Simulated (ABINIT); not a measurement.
# Sc (Fm-3m) in ABINIT: equation of state

How stiff is Sc in PBE, and what volume does it want? The cell is scaled to several volumes.

All numbers are computed with ABINIT 10.8.3 (patched build); they aren't measurements. Logs are shortened: lines on timing, memory, paths and dates and some standing lists are left out, and cuts for length are marked. The log counts tension as positive stress, the text compression.

## (1) Starting point

The structure is cubic, space group Fm-3m (No. 225). Conventional cell: a = 4.520 Å, b = 4.520 Å, c = 4.520 Å, α = 90.00°, β = 90.00°, γ = 90.00°. Sc (site symmetry m-3m) is surrounded by 12 Sc at 3.20 Å.

This isn't the form of Sc at room conditions, which is hcp.

## (2) Equation of state, PBE

run.abi reads:

```
# Datasets: one volume each
ndtset 7
getwfk -1
scalecart1 3*0.9795861087
scalecart2 3*0.9864848297
scalecart3 3*0.9932883884
scalecart4 3*1.0000000000
scalecart5 3*1.0066227096
scalecart6 3*1.0131594038
scalecart7 3*1.0196128224

# Pseudopotentials
pp_dirpath "./"
pseudos "Sc.GGA_PBE-JTH.xml"

# Structure
acell 3.196122651 3.196122651 3.196122651 Angstrom
rprim
     0.0000000000     0.7071067812     0.7071067812
     0.7071067812     0.0000000000     0.7071067812
     0.7071067812     0.7071067812     0.0000000000
ntypat 1
znucl 21
natom 1
typat 1
xred
     0.0000000000     0.0000000000     0.0000000000

# Plane-wave basis
ecut 15.0
pawecutdg 30.0

# k points
kptopt 1
ngkpt 10 10 10
nshiftk 1
shiftk 0.0 0.0 0.0

# Exchange and correlation
ixc 11

# Bands and occupations
nband 10
occopt 3
tsmear 0.00183747

# SCF cycle
nstep 100
tolvrs 1.0e-9

# Output
iomode 3
prtwf 1
prtden 0
prteig 0
prtebands 0
enunit 1
```

Potentials or basis: JTH PAW PBE v2.0.

Launch:

```console
> abinit run.abi > log 2>&1
```

run.abo:

```text
.Version 10.8.3 of ABINIT
 DATASET    1 : space group Fm -3 m (#225); Bravais cF (face-center cubic)
================================================================================
 Values of the parameters that define the memory need for DATASET  1.
     intxc =       0    ionmov =       0      iscf =      17    lmnmax =      18
     lnmax =       6     mgfft =      24  mpssoang =       3    mqgrid =    3001
     natom =       1  nloc_mem =       2    nspden =       1   nspinor =       1
    nsppol =       1      nsym =      48    n1xccc =       1    ntypat =       1
    occopt =       3   xclevel =       2
       mpw =         415          nfft =       13824          nkpt =          47
 PAW method is used; the additional fine FFT grid is defined by:
   mgfftf=        30    nfftf =     27000
================================================================================
================================================================================
[... 71 lines left out ...]
 DATASET    7 : space group Fm -3 m (#225); Bravais cF (face-center cubic)
================================================================================
 Values of the parameters that define the memory need for DATASET  7.
     intxc =       0    ionmov =       0      iscf =      17    lmnmax =      18
     lnmax =       6     mgfft =      24  mpssoang =       3    mqgrid =    3001
     natom =       1  nloc_mem =       2    nspden =       1   nspinor =       1
    nsppol =       1      nsym =      48    n1xccc =       1    ntypat =       1
    occopt =       3   xclevel =       2
       mpw =         471          nfft =       13824          nkpt =          47
 PAW method is used; the additional fine FFT grid is defined by:
   mgfftf=        32    nfftf =     32768
================================================================================
================================================================================

--------------------------------------------------------------------------------
------------- Echo of variables that govern the present computation ------------
--------------------------------------------------------------------------------
 -outvars: echo values of preprocessed input variables --------
            acell      6.0397964752E+00  6.0397964752E+00  6.0397964752E+00 Bohr
              amu      4.49559100E+01
             ecut      1.50000000E+01 Hartree
           enunit           1
           getwfk          -1
              ixc          11
           jdtset        1    2    3    4    5    6    7
         kptrlatt       10    0    0      0   10    0      0    0   10
          kptrlen1     5.91650073E+01
          kptrlen2     5.95816760E+01
          kptrlen3     5.99925971E+01
          kptrlen4     6.03979648E+01
          kptrlen5     6.07979629E+01
          kptrlen6     6.11927660E+01
          kptrlen7     6.15825393E+01
            natom           1
            nband          10
           ndtset           7
            ngfft          24      24      24
          ngfftdg1         30      30      30
          ngfftdg2         30      30      30
          ngfftdg3         30      30      30
          ngfftdg4         30      30      30
          ngfftdg5         30      30      30
          ngfftdg6         32      32      32
          ngfftdg7         32      32      32
             nkpt          47
            nstep         100
             nsym          48
           ntypat           1
           occopt           3
        pawecutdg      3.00000000E+01 Hartree
         pawxcdev           0
           prtden           0
        prtebands           0
           prteig           0
            rprim1     0.0000000000E+00  6.9267198023E-01  6.9267198023E-01
                       6.9267198023E-01  0.0000000000E+00  6.9267198023E-01
                       6.9267198023E-01  6.9267198023E-01  0.0000000000E+00
            rprim2     0.0000000000E+00  6.9755011263E-01  6.9755011263E-01
                       6.9755011263E-01  0.0000000000E+00  6.9755011263E-01
                       6.9755011263E-01  6.9755011263E-01  0.0000000000E+00
            rprim3     0.0000000000E+00  7.0236095512E-01  7.0236095512E-01
                       7.0236095512E-01  0.0000000000E+00  7.0236095512E-01
                       7.0236095512E-01  7.0236095512E-01  0.0000000000E+00
            rprim4     0.0000000000E+00  7.0710678120E-01  7.0710678120E-01
                       7.0710678120E-01  0.0000000000E+00  7.0710678120E-01
                       7.0710678120E-01  7.0710678120E-01  0.0000000000E+00
            rprim5     0.0000000000E+00  7.1178974407E-01  7.1178974407E-01
                       7.1178974407E-01  0.0000000000E+00  7.1178974407E-01
                       7.1178974407E-01  7.1178974407E-01  0.0000000000E+00
            rprim6     0.0000000000E+00  7.1641188486E-01  7.1641188486E-01
                       7.1641188486E-01  0.0000000000E+00  7.1641188486E-01
                       7.1641188486E-01  7.1641188486E-01  0.0000000000E+00
            rprim7     0.0000000000E+00  7.2097514092E-01  7.2097514092E-01
                       7.2097514092E-01  0.0000000000E+00  7.2097514092E-01
                       7.2097514092E-01  7.2097514092E-01  0.0000000000E+00
          spgroup         225
           tolvrs      1.00000000E-09
           tsmear      1.83747000E-03 Hartree
            typat      1
           useylm           1
            znucl       21.00000

================================================================================

 chkinp: Checking input parameters for consistency, jdtset=   1.

 chkinp: Checking input parameters for consistency, jdtset=   2.

 chkinp: Checking input parameters for consistency, jdtset=   3.

 chkinp: Checking input parameters for consistency, jdtset=   4.
[... 34 lines left out ...]
 getcut : COMMENT -
  Note that boxcut > 2.2 ; recall that boxcut=Gcut(box)/Gcut(sphere) = 2
  is sufficient for exact treatment of convolution.
  Such a large boxcut is a waste : you could raise ecut
  e.g. ecut=   20.300297 Hartrees makes boxcut=2

 Fine grid specifications (used for densities):

 getcut: wavevector=  0.0000  0.0000  0.0000  ngfft=  30  30  30
         ecut(hartree)=     30.000   => boxcut(ratio)=   2.05879

--- Pseudopotential description ------------------------------------------------
- pspini: atom type   1  psp file is ./Sc.GGA_PBE-JTH.xml
 Pseudopotential format is: paw10
 basis_size (lnmax)=  6 (lmn_size= 18), orbitals=   0   0   1   1   2   2
 Spheres core radius: rc_sph= 2.41050872
 Shapefunction is BESSEL type: shapef(r,l)=aa(1,l)*jl(q(1,l)*r)+aa(2,l)*jl(q(2,l)*r)
 Radius for shape functions =  2.10063212
 Compensation charge density is not taken into account in XC energy/potential

   1.72540522E+02                                ecore*ucvol(ha*bohr**3)
--------------------------------------------------------------------------------

[... 7 lines left out ...]

     iter   Etot(hartree)      deltaE(h)  residm     nres2
 ETOT  1  -46.831370570018    -4.683E+01 8.041E-01 1.816E+00
 ETOT  2  -47.020390526269    -1.890E-01 2.659E-02 6.608E-01
 ETOT  3  -47.020369238039     2.129E-05 2.121E-03 2.211E-01
 ETOT  4  -47.020303021497     6.622E-05 2.951E-04 1.143E-02
 ETOT  5  -47.020302144787     8.767E-07 8.947E-05 2.364E-03
 ETOT  6  -47.020301802987     3.418E-07 2.649E-05 7.055E-05
 ETOT  7  -47.020301774319     2.867E-08 2.550E-05 1.193E-06
 ETOT  8  -47.020301775644    -1.325E-09 7.943E-06 2.656E-07
 ETOT  9  -47.020301775803    -1.585E-10 7.558E-06 9.098E-08
 ETOT 10  -47.020301775657     1.454E-10 2.336E-06 1.325E-09
 ETOT 11  -47.020301775662    -5.123E-12 2.252E-06 6.595E-10
[... 1169 lines left out ...]
 Cartesian components of stress tensor (hartree/bohr^3)
  sigma(1 1)= -1.01017532E-05  sigma(3 2)=  0.00000000E+00
  sigma(2 2)= -1.01017532E-05  sigma(3 1)=  0.00000000E+00
  sigma(3 3)= -1.01017532E-05  sigma(2 1)=  0.00000000E+00

-Cartesian components of stress tensor (GPa)         [Pressure=  2.9720E-01 GPa]
- sigma(1 1)= -2.97203840E-01  sigma(3 2)=  0.00000000E+00
- sigma(2 2)= -2.97203840E-01  sigma(3 1)=  0.00000000E+00
- sigma(3 3)= -2.97203840E-01  sigma(2 1)=  0.00000000E+00

== END DATASET(S) ==============================================================
================================================================================

 -outvars: echo values of variables after computation  --------
            acell      6.0397964752E+00  6.0397964752E+00  6.0397964752E+00 Bohr
           etotal1    -4.7020301776E+01
           etotal2    -4.7021075013E+01
           etotal3    -4.7021693474E+01
           etotal4    -4.7022164247E+01
           etotal5    -4.7022498743E+01
           etotal6    -4.7022712187E+01
           etotal7    -4.7022806872E+01
            fcart1    -0.0000000000E+00 -0.0000000000E+00 -0.0000000000E+00
            fcart2    -0.0000000000E+00 -0.0000000000E+00 -0.0000000000E+00
            fcart3    -0.0000000000E+00 -0.0000000000E+00 -0.0000000000E+00
            fcart4    -0.0000000000E+00 -0.0000000000E+00 -0.0000000000E+00
            fcart5    -0.0000000000E+00 -0.0000000000E+00 -0.0000000000E+00
            fcart6    -0.0000000000E+00 -0.0000000000E+00 -0.0000000000E+00
            fcart7    -0.0000000000E+00 -0.0000000000E+00 -0.0000000000E+00
            rprim1     0.0000000000E+00  6.9267198023E-01  6.9267198023E-01
                       6.9267198023E-01  0.0000000000E+00  6.9267198023E-01
                       6.9267198023E-01  6.9267198023E-01  0.0000000000E+00
            rprim2     0.0000000000E+00  6.9755011263E-01  6.9755011263E-01
                       6.9755011263E-01  0.0000000000E+00  6.9755011263E-01
                       6.9755011263E-01  6.9755011263E-01  0.0000000000E+00
            rprim3     0.0000000000E+00  7.0236095512E-01  7.0236095512E-01
                       7.0236095512E-01  0.0000000000E+00  7.0236095512E-01
[... 9 lines left out ...]
                       7.1641188486E-01  7.1641188486E-01  0.0000000000E+00
            rprim7     0.0000000000E+00  7.2097514092E-01  7.2097514092E-01
                       7.2097514092E-01  0.0000000000E+00  7.2097514092E-01
                       7.2097514092E-01  7.2097514092E-01  0.0000000000E+00
           strten1    -2.7027124565E-04 -2.7027124565E-04 -2.7027124565E-04
                       0.0000000000E+00  0.0000000000E+00  0.0000000000E+00
           strten2    -2.1805074156E-04 -2.1805074156E-04 -2.1805074156E-04
                       0.0000000000E+00  0.0000000000E+00  0.0000000000E+00
           strten3    -1.6946538149E-04 -1.6946538149E-04 -1.6946538149E-04
                       0.0000000000E+00  0.0000000000E+00  0.0000000000E+00
           strten4    -1.2460622302E-04 -1.2460622302E-04 -1.2460622302E-04
                       0.0000000000E+00  0.0000000000E+00  0.0000000000E+00
           strten5    -8.3360585418E-05 -8.3360585418E-05 -8.3360585418E-05
                       0.0000000000E+00  0.0000000000E+00  0.0000000000E+00
           strten6    -4.5107124056E-05 -4.5107124056E-05 -4.5107124056E-05
                       0.0000000000E+00  0.0000000000E+00  0.0000000000E+00
           strten7    -1.0101753202E-05 -1.0101753202E-05 -1.0101753202E-05
                       0.0000000000E+00  0.0000000000E+00  0.0000000000E+00
 Calculation completed.
```

Wall time 44 s (1 thread of Arm Neoverse V1, shared host); peak memory 0.12 GiB.

Results:

- Equilibrium volume: 24.65 Å³/atom (rough: see the caveat)
- Bulk modulus: 52 GPa (rough)

Energy against volume, from the lowest point:
```csv
volume (Å³/atom),energy (meV/atom)
21.701,68.17
22.163,47.13
22.625,30.30
23.086,17.49
23.548,8.38
24.010,2.58
24.472,0.00
```

Caveat: pressures at fixed basis lie under the slope of the energies; the minimum lies near or beyond the end of the volumes run.
